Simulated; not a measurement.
AlIr:

```
Ir Al
1.0
     2.99455    0.00000    0.00000
     0.00000    2.99455    0.00000
     0.00000    0.00000    2.99455
Ir Al
1 1
Direct
  0.50000 0.50000 0.50000
  0.00000 0.00000 0.00000
```

The cell comes from a database or a generator and needn't be the stable form of this composition.

Base run:

| Item | Value |
| --- | --- |
| Program | unnamed code |
| Functional | HF |
| Potentials or basis | built-in PAW |
| Cutoff | 420 eV (not typed: the program's choice for these potentials) |
| k mesh | 5 × 5 × 5 |
| Occupations | fermi-dirac, width 0.05 eV |
| Spin | no spin polarisation |

Its results: band gap on the k mesh 6.39 eV, indirect (least direct gap 8.84 eV); pressure -1.9 GPa.

Problem. The run is repeated on the same cell with these changes: functional from HF to r2SCAN50; cutoff from 420 eV (not typed: the program's choice for these potentials) to 500 eV (not typed: the program's choice for these potentials). What comes out?

Solution. Band gap on the k mesh 3.43 eV, indirect (least direct gap 5.82 eV); pressure -12.1 GPa.

Caveats: odd divisions of the mesh miss points on the zone boundary, where band edges often lie, so the gap on the mesh can be too wide; spin-orbit coupling is left out, which moves the levels of the heavy elements; the PAW data sets come from PBE, with cores solved anew for the run's functional, which leaves a small shift of forces and pressure; the thresholds are loose for stress.

A k mesh can miss the band edges.

Wall times with 2 atoms in the input: r2SCAN50 single point, 15 s; HF single point, 30 s. They ran on one NVIDIA H100 GPU, with 2 threads of AMD EPYC 7R13 (Zen 3). The times give a sense of scale, and aren't a controlled comparison. The hosts were shared, so the times are rough. The program was a development build.
